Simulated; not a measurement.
Input and command of a calculation (plane waves; scalar-relativistic PAW potentials unless the input names others):

```yaml
crystal:
  lattice:
    - [3.9340282476, 0.0, 0.0]
    - [0.0, 3.9340282476, 0.0]
    - [0.0, 0.0, 3.9340282476]
  atoms:
    - { symbol: Ba, position: [0.5, 0.5, 0.5] }
    - { symbol: Mo, position: [0.0, 0.0, 0.0] }
    - { symbol: O, position: [0.0, 0.5, 0.0] }
    - { symbol: O, position: [0.0, 0.0, 0.5] }
    - { symbol: O, position: [0.5, 0.0, 0.0] }
basis:
  ecutwfc: 420
kpoints:
  mp_grid: { grid: [10, 10, 10] }
  KSPACING: 400
hamiltonian:
  xc: pbe
scf:
  occupations: { method: gaussian, width: 0.1 }
  max_iter: 75
output:
  forces: true
  eigenvalues: true
  stress: true
```

```bash
dft run input.yaml --threads 1 --pin off --max-ram 2560MiB --backend cpu --events-out ev --progress --plain --runs-dir out
```

Task: What will the program do with this input?

Result: The program refuses it, because of a keyword of another program (kpoints.KSPACING: not typed → 400). Without that key it is accepted.

Abridged log:
```
Error: YAML parse error: error: line 16 column 3: unknown field `KSPACING`, expected one of mp_grid, list, band_path, initial_grid, further_shifts
  --> <input>:16:3
   |
14 | kpoints:
15 |   mp_grid: { grid: [10, 10, 10] }
16 |   KSPACING: 400
   |   ^ unknown field `KSPACING`, expected one of mp_grid, list, band_path, initial_grid, further_shifts
17 | hamiltonian:
18 |   xc: pbe
   |
```